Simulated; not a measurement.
# Li$_{3}$Sb: which shells make which states

```yaml
crystal:
  lattice:
    - [0.00000, 3.27950, 3.27950]
    - [3.27950, 0.00000, 3.27950]
    - [3.27950, 3.27950, 0.00000]
  atoms:
    - { symbol: Li, position: [0.50000, 0.50000, 0.50000] }
    - { symbol: Li, position: [0.25000, 0.25000, 0.25000] }
    - { symbol: Li, position: [0.75000, 0.75000, 0.75000] }
    - { symbol: Sb, position: [0.00000, 0.00000, 0.00000] }
```

Atoms are numbered in the order listed.

The cell is COD entry 1011380, as deposited and not checked against the literature; nothing was relaxed. It is an old determination, and later ones may differ.

No spin–orbit coupling, which matters for the heavy atoms here.

These are results of DFT, PBE, all-electron LAPW, scalar-relativistic, not measurements.

Sampling and basis: a Γ-centred 11×11×11 k mesh, Fermi–Dirac smearing of 0.08 eV, basis error target 0.5 meV/atom, no spin polarisation.

Weights are projections on a minimal set of Löwdin-orthogonalised atomic shells, summed over atoms of an element; the rest lies outside that basis, and weights on diffuse cation s shells are inflated where empty shells are missing from it. Energies are in eV from the valence-band top.

Points: U (0.625, 0.250, 0.625), K (0.375, 0.375, 0.750).

```csv
state,character
"U, -8.37 eV","Sb 5s 95 %, Li 2s 4 %"
"U, -3.06 eV","Sb 5p 70 %, Li 2s 28 %"
"U, -2.93 eV","Sb 5p 69 %, Li 2s 28 %"
"U, -1.77 eV",Sb 5p 91 %
"K, -8.37 eV","Sb 5s 95 %, Li 2s 4 %"
"K, -3.06 eV","Sb 5p 70 %, Li 2s 28 %"
"K, -2.93 eV","Sb 5p 69 %, Li 2s 28 %"
"K, -1.77 eV",Sb 5p 91 %
```

Run time: the run behind this (4 atoms in its input) needed 22 s (wall time) on one thread of Arm Neoverse V2, with a peak memory of 0.35 GiB. The command was `dft run input.yaml --threads 1 --pin off --max-ram 3072MiB --backend cpu --events-out ev --progress --plain --runs-dir out`. The host was shared, so the time is rough. The program was a development build.
